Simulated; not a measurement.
# LiHg (Pm-3m): settings compared

One crystal, LiHg, is run at these levels: BLYP, PBE; tasks: relaxation of cell and atoms, relaxation of the atoms.

All numbers are computed with an electronic-structure code; they aren't measurements. Logs are shortened: lines on timing, memory, paths and dates and some standing lists are left out, and cuts for length are marked.

## Step 1: The crystal as given

The structure is cubic, space group Pm-3m (No. 221). Conventional cell: a = 3.287 Å, b = 3.287 Å, c = 3.287 Å, α = 90.00°, β = 90.00°, γ = 90.00°. Hg (site symmetry m-3m) is surrounded by 8 Li at 2.85 Å. Li (site symmetry m-3m) is surrounded by 8 Hg at 2.85 Å.

## Step 2: Relaxation of cell and atoms, BLYP

input.yaml reads:

```yaml
crystal:
  lattice:
    - [3.287, 0.0, 0.0]
    - [0.0, 3.287, 0.0]
    - [0.0, 0.0, 3.287]
  atoms:
    - { symbol: Hg, position: [0.5, 0.5, 0.5] }
    - { symbol: Li, position: [0.0, 0.0, 0.0] }
hamiltonian:
  xc: blyp
  pseudopotentials: { kind: paw }
kpoints:
  mp_grid: { grid: [8, 8, 8] }
scf:
  occupations: { method: fermi_dirac, width: 0.05 }
output:
  forces: true
  stress: true
  eigenvalues: true
relax:
  f_tol: 0.01
  max_steps: 40
  cell: { stress_tol: 0.05 }
```

Potentials or basis: built-in PAW.

Run with:

```console
$ dft run input.yaml --threads 2 --pin off --max-ram 5632MiB --backend cpu --events-out ev --progress --plain --runs-dir out
```

The log of the run:

```text
Warning: RAYON_NUM_THREADS=2 ignored (pool sized by the plan → 2); use --threads N
Engine: dft, aarch64-unknown-linux-gnu
Pseudopotentials: kind: paw
Pseudopotential: Hg, paw, valence charge 20, recommended cutoff 420 eV (normal), Hg.paw
Pseudopotential: Li, paw, valence charge 3, recommended cutoff 420 eV (normal), Li.paw
Functional definition: BLYP
  parameter beta = 0.0042
  parameter a = 0.04918
  parameter b = 0.132
  parameter c = 0.2533
  parameter d = 0.349
  exchange = b88_x(beta = beta)
  correlation = lyp_c(a = a, b = b, c = c, d = d)
Crystal: 2 atoms, lattice volume = 35.514 Å³
Basis set: ecut = 420 eV, 739 PW (Γ), exchange–correlation on 48×48×48 points (8 copies of the dense FFT grid, shifted against one another)
Bands: 16, of which v1, the nominal top of the filled ones, is band 12 counted from 1 (11 counted from 0)
Symmetry: 48 space group operations
Space group: Pm-3m (ITA 221), of the structure as read, at distance tolerance 3.3e-5 Å
k-points: 35 of 512
Non-local potential: Hg, projectors of the file, l = 0: 3, l = 1: 2, l = 2: 2, l = 3: 1
Non-local potential: Li, projectors of the file, l = 0: 3, l = 1: 2, l = 2: 1
PAW form: soft (Blöchl's): semilocal exchange-correlation on the pseudo side does not see the compensation charge
PAW frozen core: Hg, regenerated for the run's functional, and the local potential with it (the file was generated under x = pbe(κ = 0.804, μ = 0.2195149727645171), c = pbe(β = 0.06672455060314922))
PAW one-centre angular grid: Hg, 590 points (default); XC on 64 Gauss nodes
PAW one-centre angular grid: Li, 110 points (default); XC on 96 Gauss nodes
Initial density: superposition of atomic densities (neutral atoms: chi_scale 0, normalization atom), corrected by the library's trained network
Initial wavefunctions: pseudopotential atomic-orbital guess
Functional: x = b88, c = lyp
SCF iter   1: F=—  HF=-14046.587272 eV  |F-HF|=—  |Δ(HF+E_count)|=         —  Δρ=4.22e-3  dr2=5.71e-3  ethr=1.77e-3  ⟨swp⟩=5.9  Hψ=2687  notcnv=0
preconditioner: auto → none  [metal: Δε(μ)=0.045 eV  Ē_g=13.052 eV  σ=0.050 eV  W_gap=0.22  n_scr=6 (ndim 8)  ℏωp=22.5 eV  f_vac=0.000  D(μ)=1.45/eV (n_scr^D=18)  sad-step TF]
SCF iter   2: F=—  HF=-14046.587632 eV  |F-HF|=—  |Δ(HF+E_count)|=   3.60e-4  Δρ=2.74e-3  dr2=3.27e-3  ethr=2.48e-5  ⟨swp⟩=1.3  Hψ=852  notcnv=0
SCF iter   3: F=—  HF=-14046.587643 eV  |F-HF|=—  |Δ(HF+E_count)|=   1.14e-5  Δρ=1.54e-3  dr2=7.33e-4  ethr=1.42e-5  ⟨swp⟩=2.0  Hψ=903  notcnv=0
SCF iter   4: F=—  HF=-14046.587442 eV  |F-HF|=—  |Δ(HF+E_count)|=   2.01e-4  Δρ=2.63e-4  dr2=1.26e-5  ethr=3.19e-6  ⟨swp⟩=2.1  Hψ=815  notcnv=0
SCF iter   5: F=—  HF=-14046.587465 eV  |F-HF|=—  |Δ(HF+E_count)|=   2.30e-5  Δρ=2.78e-5  dr2=3.26e-7  ethr=5.48e-8  ⟨swp⟩=2.0  Hψ=807  notcnv=0
SCF iter   6: F=-14046.587466 eV  HF=-14046.587466 eV  |F-HF|=1.07e-8  |Δ(HF+E_count)|=   3.44e-7  Δρ=3.28e-6  dr2=2.23e-9  ethr=4.35e-10  ⟨swp⟩=6.1  Hψ=2391  notcnv=0
SCF 1 converged in 6 iterations: F = -14046.587466 eV  dr2 = 2.23e-9
relax step   1: F+E_penalty+E_count = -14046.58746583 eV  Δ(F+E_penalty+E_count) = +0.000e0 eV  max|allowed force component| = 1.901e-28 eV/Å  Δτ_max = 0.0000 Å  P = +5.124 GPa  Ω = 35.514 Å³  (6 SCF iters, dr2 threshold 1.00e-7 eV, accepted)
Crystal: 2 atoms, lattice volume = 40.856 Å³
Basis set: ecut = 420 eV, 799 PW (Γ), exchange–correlation on 48×48×48 points (8 copies of the dense FFT grid, shifted against one another)
Initial density: handed on by an earlier stage of this run
Initial wavefunctions: those handed on with the density
iter 1 solved again at ethr=1.90e-4 eV; its pass at ethr=3.10e-3 eV (dr2=4.37e-2 eV) is discarded
SCF iter   1: F=—  HF=-14046.680223 eV  |F-HF|=—  |Δ(HF+E_count)|=         —  Δρ=7.39e-3  dr2=4.61e-2  ethr=1.90e-4  ⟨swp⟩=1.0  Hψ=3659  notcnv=0
preconditioner: auto → none  [insulator: Δε(μ)=0.130 eV  Ē_g=12.338 eV  σ=0.050 eV  W_gap=0.57  n_scr=6 (ndim 8)  ℏωp=20.9 eV  f_vac=0.000  D(μ)=1.19/eV (n_scr^D=6)  ε∞_Penn≈3.9]
SCF iter   2: F=—  HF=-14046.664001 eV  |F-HF|=—  |Δ(HF+E_count)|=   1.62e-2  Δρ=4.37e-3  dr2=4.91e-3  ethr=1.90e-4  ⟨swp⟩=2.0  Hψ=944  notcnv=0
SCF iter   3: F=—  HF=-14046.662205 eV  |F-HF|=—  |Δ(HF+E_count)|=   1.80e-3  Δρ=1.08e-3  dr2=4.93e-4  ethr=2.13e-5  ⟨swp⟩=2.7  Hψ=1313  notcnv=0
SCF iter   4: F=—  HF=-14046.661947 eV  |F-HF|=—  |Δ(HF+E_count)|=   2.57e-4  Δρ=2.31e-4  dr2=1.34e-5  ethr=2.14e-6  ⟨swp⟩=1.9  Hψ=616  notcnv=0
SCF iter   5: F=—  HF=-14046.661944 eV  |F-HF|=—  |Δ(HF+E_count)|=   3.71e-6  Δρ=2.14e-5  dr2=1.68e-7  ethr=8.70e-10  ⟨swp⟩=4.8  Hψ=3114  notcnv=0
SCF iter   6: F=-14046.661943 eV  HF=-14046.661943 eV  |F-HF|=9.46e-10  |Δ(HF+E_count)|=   9.84e-8  Δρ=4.19e-6  dr2=4.53e-9  ethr=7.29e-10  ⟨swp⟩=2.5  Hψ=1944  notcnv=0
SCF 2 converged in 6 iterations: F = -14046.661943 eV  dr2 = 4.53e-9
relax step   2: F+E_penalty+E_count = -14046.66194343 eV  Δ(F+E_penalty+E_count) = -7.448e-2 eV  max|allowed force component| = 5.259e-30 eV/Å  Δτ_max = 0.0000 Å  P = +0.104 GPa  Ω = 40.856 Å³  energy of the carried Pulay correction = -1.294e-3 eV  (6 SCF iters, dr2 threshold 2.00e-7 eV, accepted)
Crystal: 2 atoms, lattice volume = 40.984 Å³
iter 1 solved again at ethr=6.32e-8 eV; its pass at ethr=3.10e-3 eV (dr2=1.45e-5 eV) is discarded
SCF iter   1: F=—  HF=-14046.661963 eV  |F-HF|=—  |Δ(HF+E_count)|=         —  Δρ=1.66e-4  dr2=2.31e-5  ethr=6.32e-8  ⟨swp⟩=2.1  Hψ=3392  notcnv=0
preconditioner: auto → none  [metal: Δε(μ)=0.085 eV  Ē_g=12.108 eV  σ=0.050 eV  W_gap=0.36  n_scr=6 (ndim 8)  ℏωp=20.9 eV  f_vac=0.000  D(μ)=1.19/eV (n_scr^D=6)]
SCF iter   2: F=—  HF=-14046.661970 eV  |F-HF|=—  |Δ(HF+E_count)|=   7.28e-6  Δρ=9.90e-5  dr2=2.52e-6  ethr=6.32e-8  ⟨swp⟩=2.0  Hψ=789  notcnv=0
SCF iter   3: F=—  HF=-14046.661969 eV  |F-HF|=—  |Δ(HF+E_count)|=   9.31e-7  Δρ=2.47e-5  dr2=2.46e-7  ethr=1.10e-8  ⟨swp⟩=2.0  Hψ=885  notcnv=0
SCF iter   4: F=-14046.661969 eV  HF=-14046.661969 eV  |F-HF|=3.63e-9  |Δ(HF+E_count)|=   1.17e-7  Δρ=5.31e-6  dr2=7.85e-9  ethr=1.18e-10  ⟨swp⟩=5.3  Hψ=2292  notcnv=0
SCF 3 converged in 4 iterations: F = -14046.661969 eV  dr2 = 7.85e-9
relax step   3: F+E_penalty+E_count = -14046.66196877 eV  Δ(F+E_penalty+E_count) = -2.533e-5 eV  max|allowed force component| = 9.421e-30 eV/Å  Δτ_max = 0.0000 Å  P = +0.032 GPa  Ω = 40.984 Å³  energy of the carried Pulay correction = -1.323e-3 eV  (4 SCF iters, dr2 threshold 2.71e-8 eV, accepted)
Initial wavefunctions: pseudopotential atomic-orbital guess (no wavefunctions were taken with the density)
iter 1 solved again at ethr=2.61e-8 eV; its pass at ethr=3.10e-3 eV (dr2=5.99e-6 eV) is discarded
SCF iter   1: F=—  HF=-14046.659834 eV  |F-HF|=—  |Δ(HF+E_count)|=         —  Δρ=5.23e-4  dr2=5.06e-6  ethr=2.61e-8  ⟨swp⟩=3.2  Hψ=4195  notcnv=0
preconditioner: auto → none  [metal: Δε(μ)=0.083 eV  Ē_g=12.105 eV  σ=0.050 eV  W_gap=0.35  n_scr=6 (ndim 8)  ℏωp=20.9 eV  f_vac=0.000  D(μ)=1.19/eV (n_scr^D=6)]
SCF iter   2: F=—  HF=-14046.662208 eV  |F-HF|=—  |Δ(HF+E_count)|=   2.37e-3  Δρ=2.60e-4  dr2=1.10e-6  ethr=2.20e-8  ⟨swp⟩=2.0  Hψ=818  notcnv=0
SCF iter   3: F=—  HF=-14046.663050 eV  |F-HF|=—  |Δ(HF+E_count)|=   8.42e-4  Δρ=3.33e-5  dr2=1.78e-7  ethr=4.76e-9  ⟨swp⟩=2.2  Hψ=917  notcnv=0
SCF iter   4: F=—  HF=-14046.663057 eV  |F-HF|=—  |Δ(HF+E_count)|=   7.00e-6  Δρ=1.32e-5  dr2=1.63e-8  ethr=7.76e-10  ⟨swp⟩=2.1  Hψ=796  notcnv=0
SCF iter   5: F=—  HF=-14046.663058 eV  |F-HF|=—  |Δ(HF+E_count)|=   1.89e-6  Δρ=2.92e-6  dr2=1.03e-9  ethr=7.07e-11  ⟨swp⟩=2.0  Hψ=826  notcnv=0
SCF iter   6: F=-14046.663058 eV  HF=-14046.663058 eV  |F-HF|=1.36e-9  |Δ(HF+E_count)|=   9.29e-8  Δρ=3.83e-7  dr2=1.57e-11  ethr=1.00e-12  ⟨swp⟩=4.1  Hψ=2520  notcnv=0
SCF 4 converged in 6 iterations: F = -14046.663058 eV  dr2 = 1.57e-11
relax step   4: F+E_penalty+E_count = -14046.66305850 eV  Δ(F+E_penalty+E_count) = -1.090e-3 eV  max|allowed force component| = 1.093e-30 eV/Å  Δτ_max = 0.0000 Å  P = +0.029 GPa  Ω = 40.984 Å³  stress off target by 2.88e-2 GPa  SCF on the basis re-selected at this cell (its energy is not comparable with the rows above)  (6 SCF iters)
basis re-selected at this cell: Δ(F+E_penalty+E_count) = -1.090e-3 eV, ΔP = -0.003 GPa vs the last step (what re-selecting the basis moved, of the pressure what is left beyond the Pulay correction that the steps carried, after the strain that the cell walked since its last selection, with what the two solves' SCF thresholds leave and, on support functions, any second-order correction that the steps lacked; it is no measure of the basis error at this ecutwfc). This SCF's stress stands 2.88e-2 GPa from its target on what of the cell is left free (relax.cell.stress_tol is 5.00e-2 GPa) and its largest allowed force component is 1.09e-30 eV/Å (relax.f_tol is 1.00e-2 eV/Å): within both
SCF converged after 6 iterations
Free energy (F): -14046.663058 eV
Harris-Foulkes:  -14046.663058 eV  (|F-HF|=1.36e-9)
Internal energy: -14046.653743 eV  (E = F + TS)
E sigma→0 (E₀):  -14046.658401 eV
Entropy (-TS):   -0.009316 eV (-4.658 meV/atom)
Fermi energy:    9.778819 eV
--- Per-component energies (eV) ---
  E_band       = -561.610978
  E_kinetic    = 626.213526
  E_local      = -3218.854840  (includes V_loc(G=0)·N_el)
  E_nonlocal   = 34.278690
  E_hartree    = 1360.398137
  E_xc         = -228.779723
  E_vxc        = -272.531404  (∫ρ·V_xc dr)
  E_paw        = -9995.776585  (= ΣΔE_a)
  E_vpaw       = -451.514429  (= ΣTr[D̂ρ^β])
  E_aug_tail   = 0.000981  (compensation charges beyond the density's cutoff)
  E_ewald      = -2624.284140
  E_core_change = 0.150209  (= ΣΔE_core)
  E_smearing   = -0.009316  (= −TS)
  E_closure    = 0.000000  (closes the sum)
  Σ components = -14046.663058   (vs F -14046.663058, Δ=0.00e0)
--- Forces (eV/Å), atoms counted from 1 ---
  atom   1  Hg    -0.00000000    -0.00000000     0.00000000
  atom   2  Li     0.00000000     0.00000000     0.00000000
  max |Σ_I F_I| component: 2.02e-30 eV/Å
--- Stress (GPa, compression-positive) ---
        0.028846       0.000000       0.000000
        0.000000       0.028846      -0.000000
        0.000000      -0.000000       0.028846
  P = ⅓ Tr σ = 0.0288 GPa (0.288 kbar)
--- Band table (eV; the first three rows and the last of 35) ---
  k-point 0: bands = ["-105.4198", "-53.7680", "-53.7680", "-53.7680", "-37.6976", "2.2554", "2.2554", "2.2602", "3.1146", "3.1146", "3.1146", "14.5398", "14.5398", "14.5398", "19.3710", "19.4954"]
  k-point 1: bands = ["-105.4198", "-53.7690", "-53.7679", "-53.7679", "-37.6974", "2.2677", "2.2759", "2.5093", "3.0660", "3.0660", "3.1189", "13.2206", "14.8206", "14.8206", "19.3578", "19.5170"]
  k-point 2: bands = ["-105.4198", "-53.7715", "-53.7678", "-53.7678", "-37.6968", "2.2977", "2.3227", "2.9522", "2.9522", "3.1293", "3.2357", "10.9752", "15.6255", "15.6255", "19.2739", "19.5759"]
  k-point 34: bands = ["-105.4195", "-53.7740", "-53.7740", "-53.7740", "-37.6935", "2.3454", "2.3454", "2.3454", "3.4794", "3.4794", "9.7752", "12.0621", "12.0621", "12.0621", "14.6623", "14.6623"]
--- Relaxed structure (3 steps of the walk, 3 accepted, 1 SCFs on fresh bases) ---
  F+E_penalty+E_count = -14046.66305850 eV   max|allowed force component| = 1.093e-30 eV/Å   (the final SCF, on the basis selected at the relaxed cell)
  cell:  # Å, volume = 40.9840 Å³
    - [3.4477682492879995, 1.4123486258839727e-33, -5.135813185032629e-34]
    - [-1.1555579666323415e-33, 3.4477682492879995, 0.0]
    - [-1.5407439555097885e-33, 0.0, 3.4477682492879995]
  atoms:
    - { symbol: Hg, position: [0.5, 0.5, 0.5] }
    - { symbol: Li, position: [4.68738653942714e-34, 4.687386539427407e-34, -1.6472184286297693e-83] }
```

Wall time 2.6 s (2 threads of Arm Neoverse V2, shared host); peak memory 0.3 GiB.

What came out:

- Free energy: -14046.6631 eV
- Relaxed volume: 20.49 Å³/atom
- Relaxed cell: a = 3.448 Å, b = 3.448 Å, c = 3.448 Å, α = 90.00°, β = 90.00°, γ = 90.00°
- Space group after relaxing (to 0.05 Å): Pm-3m (No. 221)
- Energy gained by relaxing: 37.8 meV/atom
- Ionic steps: 4
- Pressure after relaxing: 0.0 GPa
- Band gap on the k mesh: none (metal or under the smearing width)

Step by step:
```tsv
step	energy change (eV)	largest force (eV/Å)	volume (Å³)
1	0.0000	0.0000	35.51
2	-0.0745	0.0000	40.86
3	-0.0745	0.0000	40.98
4	-0.0756	0.0000	40.98
```

Final structure:
```
Hg Li
1.0
     3.44777    0.00000    0.00000
     0.00000    3.44777    0.00000
     0.00000    0.00000    3.44777
Hg Li
1 1
Direct
  0.50000 0.50000 0.50000
  0.00000 0.00000 0.00000
```

Levels at points of the mesh, in eV from the Fermi level:
```csv
k point,band 7,band 8,band 9,band 10,band 11,band 12,band 13,band 14,band 15,band 16
"(0.00, 0.00, 0.00)",-7.52,-7.52,-6.66,-6.66,-6.66,4.76,4.76,4.76,9.59,9.72
"(0.00, 0.00, -0.50)",-7.39,-6.98,-6.98,-6.63,-4.65,-2.05,8.31,8.31,9.22,9.22
"(0.00, -0.50, -0.50)",-7.30,-6.91,-6.91,-6.32,-2.31,-0.69,-0.69,4.84,9.50,11.31
"(-0.50, -0.50, -0.50)",-7.43,-7.43,-6.30,-6.30,0.00,2.28,2.28,2.28,4.88,4.88
```

Caveat: the volume moved by over 15 %; the plane-wave basis is chosen anew once the cell has moved, so the energies of steps on either side of that aren't comparable; the PAW data sets come from PBE, with cores solved anew for the run's functional, which leaves a small shift of forces and pressure. The run has no spin-orbit coupling, so splittings on Hg are missing.

(Continued in part 2 of 2.)
